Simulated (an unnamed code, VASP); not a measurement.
## NbH2: VASP beside the unnamed code

The input INCAR:

```
PREC = Accurate ; ENCUT = 520
EDIFF = 1E-6 ; ISMEAR = -1
SIGMA = 0.1 ; LREAL = False
LASPH = True ; NELM = 100
ALGO = Normal ; ISIF = 2
LWAVE = False ; LCHARG = False
GGA = PE ; NBANDS = 14
```

Contents of KPOINTS:

```
regular mesh
0
Gamma
  8 8 8
```

File POSCAR:

```
NbH2
1.0
    0.0000000000      2.2815000000      2.2815000000
    2.2815000000      0.0000000000      2.2815000000
    2.2815000000      2.2815000000      0.0000000000
Nb H
1 2
Direct
    0.0043830813     -0.0043830813     -0.0043830813
    0.2500000000      0.2500000000      0.2500000000
    0.7500000000      0.7500000000      0.7500000000
```

Input for the unnamed code:

```yaml
crystal:
  lattice:
    - [0.0, 2.2815, 2.2815]
    - [2.2815, 0.0, 2.2815]
    - [2.2815, 2.2815, 0.0]
  atoms:
    - { symbol: Nb, position: [0.0043830813061582295, -0.0043830813061582295, -0.0043830813061582295] }
    - { symbol: H, position: [0.25, 0.25, 0.25] }
    - { symbol: H, position: [0.75, 0.75, 0.75] }
basis:
  ecutwfc: 420.0
kpoints:
  mp_grid:
    grid: [8, 8, 8]
hamiltonian:
  xc: pbe
  pseudopotentials:
    kind: paw
scf:
  occupations:
    method: fermi_dirac
    width: 0.1
output:
  forces: true
```

Alike in both runs: task single point; functional PBE; k mesh 8 × 8 × 8; occupations fermi-dirac, width 0.1 eV; no spin polarisation.

|  | VASP | unnamed code |
| --- | --- | --- |
| version | VASP 6.6.1 | unnamed code |
| potentials or method | VASP PAW PBE potentials, release 64 (Nb_sv, H) | plane waves, PAW |
| plane-wave cutoff (eV) | 520 | 420 |
| valence electrons in the cell | 15 | 15 |

```tsv
	VASP	unnamed code	unnamed code less VASP
rms of the force components (eV/Å)	0.068	0.068	0.0000
```

Atom by atom the forces differ by 0.000 eV/Å (rms over components).
